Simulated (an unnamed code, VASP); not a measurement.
This is a calculation of Co for VASP 6.6.1.

The input INCAR:

```
SYSTEM = Co
  PREC = Accurate
  ENCUT = 520
  EDIFF = 1E-7
  ISMEAR = -1
  SIGMA = 0.05
  LREAL = .False.
  LASPH = .True.
  NELM = 150
  ALGO = Fast
  ISIF = 2
  LWAVE = .False.
  LCHARG = .False.
  ISPIN = 2
  MAGMOM = 2 2
  LORBIT = 11
  LMAXMIX = 4
  GGA = PS
  NBANDS = 20
```

File KPOINTS:

```
Automatic mesh
0
Gamma
  12 12 7
  0 0 0
```

File POSCAR:

```
Co
1.0
    2.5361491194      0.0000000000      0.0000000000
   -1.2680745597      2.1963695652      0.0000000000
    0.0000000000      0.0000000000      4.1429820789
Co
2
Direct
    0.3333333333      0.6666666667      0.7401390000
    0.6666666667      0.3333333333      0.2598610000
```

Potentials or basis: VASP PAW PBE potentials, release 64 (Co).

Run with:

```bash
$ cat potpaw_PBE.64/Co/POTCAR > POTCAR
$ mpirun -np 1 vasp_std > vasp.out
```

Task: Set up the same calculation for the unnamed code. Potentials there: unnamed-code PAW.

Result: As run (the cutoff follows the program's own potentials):

Contents of input.yaml:

```yaml
crystal:
  lattice:
    - [2.5361491194, 0.0, 0.0]
    - [-1.2680745597, 2.1963695652, 0.0]
    - [0.0, 0.0, 4.1429820789]
  atoms:
    - { symbol: Co, position: [0.3333333333, 0.6666666667, 0.740139], spin: 2.0 }
    - { symbol: Co, position: [0.6666666667, 0.3333333333, 0.259861], spin: 2.0 }
hamiltonian:
  xc: pbesol
  pseudopotentials: { kind: paw }
magnetization:
  spin_polarized: true
kpoints:
  mp_grid: { grid: [12, 12, 7] }
scf:
  occupations: { method: fermi_dirac, width: 0.05 }
output:
  forces: true
  stress: true
  eigenvalues: true
```

Potentials or basis: unnamed-code PAW.

Launch:

```console
$ dft run input.yaml --threads 1 --pin off --max-ram 3584MiB --backend cpu --events-out ev --progress --plain --runs-dir out
```

Both were run:

|  | VASP | unnamed code | unnamed code less VASP |
| --- | --- | --- | --- |
| gap on the k mesh at the Fermi level (eV) | none | none | - |
| pressure (GPa) | -19.5 | -19.2 | +0.30 |
| largest component of the traceless stress (GPa) | 1.51 | 1.44 | -0.068 |
| rms of the force components (eV/Å) | 0.152 | 0.158 | +0.0064 |
| net moment per atom (μB) | 1.67 | 1.68 | +0.007 |
| size of the moment on the site where the two differ most (μB) | 1.69 | 1.75 | +0.059 |

Site moments also hang on the region over which each program counts them. Atom by atom the forces differ by 0.006 eV/Å (rms over components). A gap of «none» marks a metal or a gap that the smearing closes. With one functional, cell and mesh, what is left measures potentials, basis and numerics. The two sets of potentials don't hold the same shells in valence.

Caveats: so large a pressure means that the cell lies far from this level's equilibrium, or that cutoff or potentials fall short (VASP); the potentials were made for another functional, which shifts forces and pressure (VASP); the PAW data sets come from PBE, with cores solved anew for the run's functional, which leaves a small shift of forces and pressure (unnamed code).

Run times:

- unnamed code: 7 s of wall time on 1 thread of an Intel Xeon at 2.3 GHz, started by `dft run input.yaml --threads 1 --pin off --max-ram 3584MiB --backend cpu --events-out ev --progress --plain --runs-dir out`.

Each run was timed once on a host shared with other jobs, which can slow it. A run may also have computed things that aren't shown. The unnamed code was a development build.
